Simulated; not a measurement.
ZrO2 with boron replacing Zr: Gradients around a point defect

Defect: boron replacing Zr, cell charge -1, 24 atoms; a supercell of ZrO2 (baddeleyite type, P2_1/c) built from an entry of the Crystallography Open Database (COD; perhaps a calculated or model structure), with all atoms left at the host's positions.

```cif
data_structure
_symmetry_space_group_name_H-M 'P 1'
_symmetry_Int_Tables_number 1
_cell_length_a 7.4431
_cell_length_b 6.7908
_cell_length_c 7.3194
_cell_angle_alpha 63.543
_cell_angle_beta 65.376
_cell_angle_gamma 61.690
_cell_volume 281.52
loop_
_atom_site_label
_atom_site_type_symbol
_atom_site_fract_x
_atom_site_fract_y
_atom_site_fract_z
_atom_site_occupancy
B1 B 0.98625 0.22275 0.05345 1
Zr2 Zr 0.48625 0.72275 0.55345 1
Zr3 Zr 0.05345 0.23755 0.48625 1
Zr4 Zr 0.55345 0.73755 0.98625 1
Zr5 Zr 0.51375 0.27725 0.44655 1
Zr6 Zr 0.01375 0.77725 0.94655 1
Zr7 Zr 0.44655 0.26245 0.01375 1
Zr8 Zr 0.94655 0.76245 0.51375 1
O9 O 0.39305 0.08615 0.36285 1
O10 O 0.89305 0.58615 0.86285 1
O11 O 0.86285 0.15795 0.39305 1
O12 O 0.36285 0.65795 0.89305 1
O13 O 0.10695 0.41385 0.13715 1
O14 O 0.60695 0.91385 0.63715 1
O15 O 0.63715 0.34205 0.10695 1
O16 O 0.13715 0.84205 0.60695 1
O17 O 0.30420 0.04210 0.02730 1
O18 O 0.80420 0.54210 0.52730 1
O19 O 0.02730 0.12640 0.80420 1
O20 O 0.52730 0.62640 0.30420 1
O21 O 0.19580 0.45790 0.47270 1
O22 O 0.69580 0.95790 0.97270 1
O23 O 0.47270 0.37360 0.69580 1
O24 O 0.97270 0.87360 0.19580 1
```

Atoms are numbered from 1 in the order listed; like atoms form one site, named after its first atom.

The defect sits at fractional position (0.9862, 0.2228, 0.0534).

All values are calculated (DFT, PBE, plane waves and PAW, scalar-relativistic, 420 eV cutoff, Γ-centred 3×3×3 k-points, Fermi–Dirac smearing 0.01 eV, cell charge -1), not measured.

V_zz is the principal component of the electric field gradient with the largest magnitude, η = (V_xx − V_yy)/V_zz and C_Q = eQV_zz/h.

Moments used: Q(11B) = 40.59 mb; Q(17O) = -25.58 mb; Q(91Zr) = -176.0 mb.

The last gradient column comes from a run on the pure host: its own cell of 12 atoms at the same lattice, PBE, 5×5×5 k-points, atoms as given. Small differences can come from the two k-meshes. Its pressure is 5 GPa.

Task: What gradients do the nuclei at and around the defect feel?

Result: The run is not spin-polarised.

```csv
site,atoms alike,distance (Å),V_zz (10²¹ V/m²),η,C_Q (MHz),V_zz (η) in the pure host
B,1,0.00,0.17,0.63,0.163,Zr 5.13 (0.20)
O17,1,2.05,9.61,0.15,-5.95,1.05 (0.56)
O19,1,2.06,8.00,0.15,-4.95,1.05 (0.56)
O10,1,2.15,6.80,0.13,-4.21,1.05 (0.58)
O24,1,2.16,4.34,0.37,-2.68,1.05 (0.56)
O11,1,2.17,5.15,0.06,-3.19,1.05 (0.58)
O15,1,2.24,4.62,0.13,-2.86,1.05 (0.58)
O13,1,2.27,1.80,0.41,-1.11,1.05 (0.58)
Zr6,1,3.35,5.98,0.26,-25.4,5.13 (0.20)
O14,1,4.27,0.87,0.20,-0.536,1.05 (0.58)
Zr2,1,5.15,5.22,0.23,-22.2,5.13 (0.20)
```

The nearest sites are listed, then the nearest (where missing) and the farthest of each element: 11 of 24 sites, with |V_zz| up to 5.27 on the others.

Against the pure host, among the host's own atoms, the gradient tensor moves most on O17 at 2.05 Å, by 8.61 along its most changed direction (V_zz from 1.05 to 9.61); on Zr2, the farthest listed (5.15 Å), it moves by 0.22. On O19, O10, O24, O11 and O13 the largest value lies along another axis than in the host, so the two V_zz can't be compared directly.

The impurity has 14 O at 2.05–4.01 Å, 11 Zr at 3.35–4.02 Å.

The defect repeats with the cell of 24 atoms, so it feels its images. Zr6, O14 and Zr2 lie about as near to a second image as to the first, so V_zz and η there (zeros too) aren't those beside a lone defect. At the host's positions B stands 2.05 Å from its nearest O, well beyond a usual B–O bond, so it would move far on relaxing. A uniform background compensates the cell's charge. Without spin–orbit coupling (the program notes it for Zr) the gradients can shift by some per cent, and by up to a factor of two, as the program warns. The neighbours have not yet relaxed around the defect (largest force 2.1 eV/Å), and relaxing can change the values around it severalfold.

Time and hardware: of two timed runs behind this (inputs of 12 to 24 atoms), the shorter needed 55 s of wall time and the longer 3.5 min, on one thread of Arm Neoverse N1. Launch command: `dft run input.yaml --threads 1 --pin off --max-ram 3072MiB --backend cpu --events-out ev --progress --plain --runs-dir out`. The machines were shared, and the program was a development build.
